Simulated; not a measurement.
ZrO2:

```
CELL_PARAMETERS angstrom
4.86771 0.00000 0.00000
0.00000 4.86771 0.00000
0.00000 0.00000 3.25880
ATOMIC_POSITIONS crystal
Zr 0.50000 0.50000 0.50000
Zr 0.00000 0.00000 0.00000
O 0.30560 0.69440 0.00000
O 0.80560 0.80560 0.50000
O 0.19440 0.19440 0.50000
O 0.69440 0.30560 0.00000
```

Measurements of this composition are mostly on another form, of space group No. 14.

Base run:

```yaml
Program: an electronic-structure code
Functional: PBEsol
Potentials_or_basis: built-in PAW
Cutoff: "420 eV (not typed: the program's choice for these potentials)"
k_mesh: 5 × 5 × 6
Occupations: fermi-dirac, width 0.05 eV
Spin: no spin polarisation
Hubbard_terms: Zr d U = 2 eV
```

Its results: band gap on the k mesh 3.85 eV, direct; pressure -0.8 GPa; largest force 0.076 eV/Å.

Problem. The run is repeated on the same cell with these changes: hubbard terms from Zr d U = 2 eV to Zr d U = 6 eV. What comes out?

Solution. Band gap on the k mesh 4.46 eV, direct; pressure 3.9 GPa; largest force 0.092 eV/Å.

Caveats: odd divisions of the mesh miss points on the zone boundary, where band edges often lie, so the gap on the mesh can be too wide; the PAW data sets come from PBE, with cores solved anew for the run's functional, which leaves a small shift of forces and pressure.

A k mesh can miss the band edges.

Cost: of two timed runs behind this (inputs of 6 atoms), the shorter took 5.3 s of wall time and the longer 5.6 s, on 2 threads of Arm Neoverse V2. Launch command: `dft run input.yaml --threads 2 --pin off --max-ram 5632MiB --backend cpu --events-out ev --progress --plain --runs-dir out`. The hosts were shared with other jobs. The program was a development build.
